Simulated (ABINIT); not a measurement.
The system is LuH2.

```
CELL_PARAMETERS angstrom
0.00000 2.51650 2.51650
2.51650 0.00000 2.51650
2.51650 2.51650 0.00000
ATOMIC_POSITIONS crystal
Lu 0.00000 0.00000 0.00000
H 0.75000 0.75000 0.75000
H 0.25000 0.25000 0.25000
```

Program: ABINIT 10.8.3 (patched build). Alike in all runs: no spin polarisation; cell as given; smearing fermi-dirac 0.05 eV.

Q: Order these runs on this cell by their pressure, lowest first.
A. level LDA-PZ; potentials or basis JTH PAW LDA v2.0; k mesh 9 × 9 × 9; cutoff (eV) 816; fine-grid cutoff 1414.99 eV
B. level PBEsol; potentials or basis PseudoDojo NC SR PBEsol v0.4 stringent; k mesh 9 × 9 × 9; cutoff (eV) 1361
C. level rPW86PBE; potentials or basis JTH PAW PBE v2.0; k mesh 9 × 9 × 9; cutoff (eV) 680; fine-grid cutoff 1278.94 eV
D. level r2SCAN; potentials or basis JTH PAW PBE v2.0; k mesh 7 × 7 × 7; cutoff (eV) 816; fine-grid cutoff 1414.99 eV

A: A (-6.4 GPa), B (-4.2 GPa), D (-1.8 GPa), C (2.5 GPa).

Caveats: the PAW data sets were made with another functional, which shifts forces and pressure a little (some runs).

Runs at the PBE level aren't shown here.

Wall-clock times with 3 atoms in the input: rPW86PBE band structure, 3 min; r2SCAN single point, 3.7 min; PBEsol band structure, 5.1 min; LDA-PZ band structure, 5.3 min. They ran on one thread of Arm Neoverse V1. Launch command: `abinit run.abi > log 2>&1`. This isn't a like-for-like benchmark. The hosts were shared with other jobs.
